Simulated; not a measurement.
## Electric field gradients in Li₆Br₃N

The cell is a Materials Project structure (computed, not necessarily an observed phase), atoms as given.

```cif
data_Li6Br3N
_symmetry_space_group_name_H-M 'P2_1/c'
_symmetry_Int_Tables_number 14
_cell_length_a 6.1895
_cell_length_b 6.3138
_cell_length_c 10.8452
_cell_angle_alpha 90.000
_cell_angle_beta 124.440
_cell_angle_gamma 90.000
loop_
_atom_site_label
_atom_site_type_symbol
_atom_site_symmetry_multiplicity
_atom_site_Wyckoff_symbol
_atom_site_fract_x
_atom_site_fract_y
_atom_site_fract_z
Li1 Li 4 e 0.2989 0.4294 0.6974
Li2 Li 4 e 0.2152 0.8311 0.9645
Li6 Li 4 e 0.9140 0.7658 0.0785
Br13 Br 4 e 0.2495 0.4794 0.2575
Br17 Br 2 d 0.5000 0.5000 0.0000
N N 2 a 0.0000 0.5000 0.5000
```

One atom of each set is listed.

Level of theory: DFT, r2SCAN, plane waves and PAW, scalar-relativistic, 500 eV cutoff, Γ-centred 6×5×3 k-points, Fermi–Dirac smearing 0.02 eV.

Conventions: |V_zz| ≥ |V_yy| ≥ |V_xx|, η = (V_xx − V_yy)/V_zz, C_Q = eQV_zz/h.

⁷Li: I = 3/2, Q = -40.10 mb; 79Br: I = 3/2, Q = 308.7 mb; N-14: I = 1, Q = 20.44 mb. Q values from Pyykkö, Mol. Phys. 116, 1328 (2018).

(1) Give the quadrupolar parameters of the distinct sites.

Answers

(1) 

| site | atoms | first shell | V_zz (10²¹ V/m²) | η | C_Q (MHz) |
| --- | --- | --- | --- | --- | --- |
| Li1 | 4 | 1 N at 1.93 Å, 3 Br at 2.61–2.81 Å; also 4 Li at 2.70–2.75 Å | -0.42 | 0.17 | 0.406 |
| Li2 | 4 | 1 N at 1.91 Å, 2 Br at 2.62–2.66 Å; also 4 Li at 2.63–2.79 Å, 2 Br at 3.11–3.18 Å | -0.46 | 0.13 | 0.445 |
| Li6 | 4 | 1 N at 1.93 Å, 3 Br at 2.61–2.84 Å; also 4 Li at 2.63–2.79 Å | -0.43 | 0.15 | 0.418 |
| Br13 | 4 | 7 Li at 2.61–3.18 Å; also 1 Li at 3.54 Å | 2.32 | 0.86 | 17.3 |
| Br17 | 2 | 6 Li at 2.62–2.81 Å | -1.77 | 0.72 | -13.2 |
| N | 2 | 6 Li at 1.91–1.93 Å | -0.94 | 0.61 | -0.464 |

At Li1, Li2 and Li6 V_zz points along its shortest bond, to N (within 2°) in each case.

With these PAW files V_zz is typically within 2 to 3 % of all-electron values, but misses above 10 % occur on Li.

Hardware: 1 thread of Arm Neoverse N1 (aarch64; 8 cores open to the job, memory cap 2.5 GiB, no GPU), a shared host with a load of 0.3 a core. Wall time 3.7 min, CPU time 3.7 min, peak memory 1.6 GiB.
